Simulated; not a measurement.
**Stability checks on a candidate for TiS**

It was relaxed at this level from a Materials Project cell.

All numbers below come from DFT PBE, scalar-relativistic, plane waves, PAW. The final run on the 2-atom cell used 420 eV, a Γ-centred 18×18×18 mesh, 0.10 eV smearing and no spin polarisation.

```
Ti S
1.0
     3.26720    0.00000    0.00000
    -1.63360    2.82948    0.00000
     0.00000    0.00000    3.21977
Ti S
1 1
Direct
  0.66667 0.33333 0.00000
  0.00000 0.00000 0.50000
```

The zero of energy is the elements' standard structures at the same level; no fitted shifts are applied.

Problem. These tests were run: energy against the elements; random kick, then relaxation without symmetry; phonons at Γ. What do they show?

Solution.

```json
{"test": "energy against the elements", "result": "−1.49 eV/atom"}
{"test": "random kick, then relaxation without symmetry", "result": "returns"}
{"test": "phonons at Γ", "result": "lowest optical mode 323 cm⁻¹"}
```

It fails none of these tests. Competing phases weren't compared here. Phonons away from Γ weren't computed.

The reference form of S is held partly by dispersion forces, which this level lacks. The kick test ran on a coarse mesh. The run for the phonons used an 18×18×20 k mesh and Fermi–Dirac smearing of 0.15 eV.

Wall-clock times, where recorded: PBE single point (2 atoms), 9.9 s; PBE cell relaxation (2 atoms), 58 s; PBE phonon run, 2.9 min. They ran on one thread of Intel Xeon at 2.7 GHz. The times give a sense of scale, and aren't a controlled comparison. The hosts were shared, and the program was a development build.
